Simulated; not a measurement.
Crystal: TiPd.

```
CELL_PARAMETERS angstrom
3.18000 0.00000 0.00000
0.00000 3.18000 0.00000
0.00000 0.00000 3.18000
ATOMIC_POSITIONS crystal
Pd 0.00000 0.00000 0.00000
Ti 0.50000 0.50000 0.50000
```

* Program: an electronic-structure code
* Task: relaxation of cell and atoms
* Functional: RPBE
* Dispersion: D3(BJ)
* Potentials or basis: all-electron LAPW, scalar-relativistic
* Basis error allowed: 0.001 eV/atom
* k mesh: 8 × 8 × 8
* Occupations: fermi-dirac, width 0.05 eV
* Spin: no spin polarisation

At the start: volume 16.08 Å³/atom.

Problem. How do energy, volume and symmetry change on relaxing?

Solution. Over 6 steps the energy falls by 413.9 meV/atom and the volume is 13.05 Å³/atom (-18.8 %); space group Pm-3m (No. 221, to 0.05 Å).

The path:
```
step  energy change (eV)  largest force (eV/Å)  volume (Å³)
   1              0.0000                0.0000        32.16
   2             -0.7554                0.0000        27.68
   3             -0.8145                0.0000        25.48
   4             -0.8276                0.0000        26.17
   5             -0.8277                0.0000        26.11
   6             -0.8277                0.0000        26.11
```

Final structure:
```
Pd Ti
1.0
     2.96662    0.00000    0.00000
     0.00000    2.96662    0.00000
     0.00000    0.00000    2.96662
Pd Ti
1 1
Cartesian
  0.0000 0.0000 0.0000
  1.4833 1.4833 1.4833
```

Caveat: the volume moved by over 15 %; the volume moved by -19 % from the deposited cell, more than functionals usually miss.

Run time: the RPBE+D3(BJ) cell relaxation behind this (2 atoms in its input) took 36 s of wall time on one thread of Arm Neoverse V2, with a peak memory of 0.32 GiB. Command: `dft run input.yaml --threads 1 --pin off --max-ram 3072MiB --backend cpu --events-out ev --progress --plain --runs-dir out`. The host was shared with other jobs. The program was a development build.
